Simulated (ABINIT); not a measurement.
MnRh, 2 atoms in the cell. Symmetry: Pm-3m, No. 221, cubic system. The conventional cell has a = 3.044 Å, b = 3.044 Å, c = 3.044 Å, α = 90.00°, β = 90.00°, γ = 90.00°. Rh (site symmetry m-3m) is surrounded by 8 Mn at 2.64 Å. Mn (site symmetry m-3m) is surrounded by 8 Rh at 2.64 Å. 

* Program: ABINIT 10.8.3 (patched build)
* Task: equation of state
* Functional: PBEsol
* Potentials or basis: JTH PAW PBE v2.0
* Cutoff: 707 eV
* k mesh: 6 × 6 × 6
* Occupations: fermi-dirac, width 0.05 eV
* Spin: collinear spin, ferromagnetic start
* Starting moments: [0.6, 4.0] μB
* Fine-grid cutoff: 1306.15 eV

Potentials or basis: JTH PAW PBE v2.0.

Run with:

```console
$ abinit run.abi > log 2>&1
```

Hardware: 1 thread of Intel(R) Xeon(R) Platinum 8488C (Sapphire Rapids) (shared host).

Question: How long does it take, and how much memory?

Answer: Run time: 6.1 min on 1 thread of Intel(R) Xeon(R) Platinum 8488C (Sapphire Rapids), with other jobs on the host, peak memory 0.18 GiB. Counts: scf iterations 114, mpi ranks 1, k points 20, bands 22, plane waves 1149.
